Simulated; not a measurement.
Input and command of a calculation (plane waves; scalar-relativistic PAW potentials unless the input names others):

```yaml
crystal:
  lattice:
    - [3.1825784895, 0.0, 0.0]
    - [-1.5912892448, 2.7561938215, 0.0]
    - [0.0, 0.0, 5.2892373672]
  atoms:
    - { symbol: Zn, position: [0.3333333333, 0.6666666667, 0.0053318651] }
    - { symbol: Zn, position: [0.6666666667, 0.3333333333, 0.5053318651] }
    - { symbol: O, position: [0.3333333333, 0.6666666667, 0.3767681349] }
    - { symbol: O, position: [0.6666666667, 0.3333333333, 0.8767681349] }
basis:
  ecutwfc: 420
kpoints:
  mp_grid: { grid: [9, 8, 6] }
hamiltonian:
  xc: pbesol
scf:
  occupations: { method: gaussian, width: 0.02 }
  max_iter: 50
output:
  forces: true
  eigenvalues: true
  stress: true
```

```bash
dft run input.yaml --threads 2 --pin off --max-ram 5120MiB --backend cpu --events-out ev --progress --plain --runs-dir out
```

Abridged log:
```
Warning: crystal.symmetry: narrowed to the stabiliser of the k-point mesh — unitary ops 12 → 2; excluded 10 operations that carry a point of the 9×8×6 mesh (shift [0, 0, 0]) off the mesh (the run samples exactly the mesh kpoints.mp_grid names, as under crystal.symmetry.detect: false, and its converged state has the mesh's symmetry, not the crystal's; ε∞, the Born charges and the force constants of a linear response (`dielectric:` by the response, `phonons.method: dfpt`) are averaged over those of the crystal's operations that the state keeps within a tolerance, where `mesh_tensors`, `unaverage ...
Basis set: ecut = 420 eV, 893 PW (Γ), exchange–correlation on 48×48×72 points (8 copies of the dense FFT grid, shifted against one another)
Bands: 22, of which v1, the nominal top of the filled ones, is band 18 counted from 1 (17 counted from 0)
Symmetry: 2 space group operations
k-points: 148 of 432 (time reversal used)
SCF iter   1: F=—  HF=-7684.268201 eV  |F-HF|=—  |Δ(HF+E_count)|=         —  Δρ=1.58e-2  dr2=9.23e-2  ethr=1.77e-3  ⟨swp⟩=6.0  Hψ=14785  notcnv=0
SCF iter   2: F=—  HF=-7684.243977 eV  |F-HF|=—  |Δ(HF+E_count)|=   2.42e-2  Δρ=2.04e-3  dr2=1.03e-3  ethr=2.56e-4  ⟨swp⟩=3.0  Hψ=7681  notcnv=0
SCF iter   3: F=—  HF=-7684.243973 eV  |F-HF|=—  |Δ(HF+E_count)|=   3.51e-6  Δρ=1.20e-3  dr2=5.03e-4  ethr=2.87e-6  ⟨swp⟩=1.0  Hψ=3262  notcnv=0
SCF iter   4: F=—  HF=-7684.243987 eV  |F-HF|=—  |Δ(HF+E_count)|=   1.35e-5  Δρ=4.41e-4  dr2=4.74e-5  ethr=1.40e-6  ⟨swp⟩=3.0  Hψ=6230  notcnv=0
SCF iter   5: F=—  HF=-7684.243993 eV  |F-HF|=—  |Δ(HF+E_count)|=   6.24e-6  Δρ=1.37e-4  dr2=9.72e-6  ethr=1.32e-7  ⟨swp⟩=2.0  Hψ=5624  notcnv=0
SCF iter   6: F=—  HF=-7684.244001 eV  |F-HF|=—  |Δ(HF+E_count)|=   8.13e-6  Δρ=3.36e-5  dr2=6.47e-7  ethr=2.70e-8  ⟨swp⟩=2.0  Hψ=5379  notcnv=0
SCF iter   7: F=-7684.244002 eV  HF=-7684.244002 eV  |F-HF|=3.83e-8  |Δ(HF+E_count)|=   5.74e-7  Δρ=1.09e-5  dr2=6.02e-8  ethr=2.78e-10  ⟨swp⟩=5.1  Hψ=14428  notcnv=0
SCF 1 converged in 7 iterations: F = -7684.244002 eV  dr2 = 6.02e-8
SCF converged after 7 iterations
Free energy (F): -7684.244002 eV
Harris-Foulkes:  -7684.244002 eV  (|F-HF|=3.83e-8)
Internal energy: -7684.244002 eV  (E = F + TS)
E sigma→0 (E₀):  -7684.244002 eV
Fermi energy:    7.815833 eV
--- Forces (eV/Å), atoms counted from 1 ---
  atom   1  Zn    -0.00002671     0.00001762     0.00231210
  atom   2  Zn     0.00002671    -0.00001762     0.00231210
  atom   3  O     -0.00001639     0.00001274    -0.00231726
  atom   4  O      0.00001639    -0.00001274    -0.00231726
--- Stress (GPa, compression-positive) ---
        3.256498      -0.001500       0.000000
       -0.001500       3.255772       0.000000
        0.000000       0.000000       0.034106
  P = ⅓ Tr σ = 2.1821 GPa (21.821 kbar)
```

One setting here is unusual or wrong in general: a mesh that breaks the symmetry (kpoints.mp_grid.grid: [9, 9, 5] → [9, 8, 6]). For this cell it did little harm to the result: the run converged in 7 SCF iterations with an energy at zero smearing 0.01 meV/atom above the reference's, pressure 2.18 GPa, largest force 0.002 eV/Å, gap on the mesh 0.68 eV. The program drops the symmetry operations that the mesh breaks, which leaves more k-points to solve, 148 here. A reference run on usual settings, whose relaxation ended at this geometry, converged, and the end of its own relaxation has pressure 2.18 GPa, largest force 0.002 eV/Å, gap on the mesh 0.68 eV (its cell was held, or driven to that pressure on purpose).

The run took 2.2 s on 2 threads of AMD EPYC 9R45 96-Core Processor (Zen 5) (shared host), peak memory 0.48 GiB.